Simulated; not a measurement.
## Is this TaRh₂ structure a true minimum?

It was relaxed at this level from a Materials Project cell.

Level of theory: DFT PBE, scalar-relativistic, plane waves, PAW. Plane waves to 420 eV, a k mesh through Γ of 8×10×6 on the computed 12-atom cell and Gaussian smearing (0.10 eV); no spin polarisation.

The cell below (12 atoms, space group Pnma (No. 62)) is relaxed within its symmetry.

```
CELL_PARAMETERS angstrom
5.51289 0.00000 0.00000
0.00000 4.01838 0.00000
0.00000 0.00000 8.28924
ATOMIC_POSITIONS crystal
Ta 0.83792 0.25000 0.89773
Ta 0.33792 0.25000 0.60227
Ta 0.16208 0.75000 0.10227
Ta 0.66208 0.75000 0.39773
Rh 0.85326 0.25000 0.57431
Rh 0.35326 0.25000 0.92569
Rh 0.14674 0.75000 0.42569
Rh 0.64674 0.75000 0.07431
Rh 0.90780 0.25000 0.23428
Rh 0.40780 0.25000 0.26572
Rh 0.09220 0.75000 0.76572
Rh 0.59220 0.75000 0.73428
```

For the test it was strained at random (σ = 1.5 % a component), the atoms were moved at random (σ = 0.15 Å), and all was relaxed again on a coarse 6×4×4 mesh (in the run’s order of axes) with 0.20 eV smearing, with no symmetry imposed.

Spin–orbit coupling, which can matter for Ta, is left out.

Problem. What happens?

Solution. It returns, within 1 meV/atom of the unmoved cell on that mesh and with the same symmetry when read at 0.1 Å. So it is stable against the distortions that fit this cell and that this random move excites. Modes that don't fit the cell aren't tested.

Wall times with 12 atoms in the input, where recorded: PBE single point, 14 s; PBE cell relaxation (2 runs), 2.9 to 7 min each. They ran on 4 threads of Intel Xeon Platinum 8175M (Skylake/Cascade Lake). Launch command: `dft run input.yaml --threads 4 --pin off --max-ram 8192MiB --backend cpu --events-out ev --progress --plain --runs-dir out`. This isn't a like-for-like benchmark. The hosts were shared with other jobs. The program was a development build.
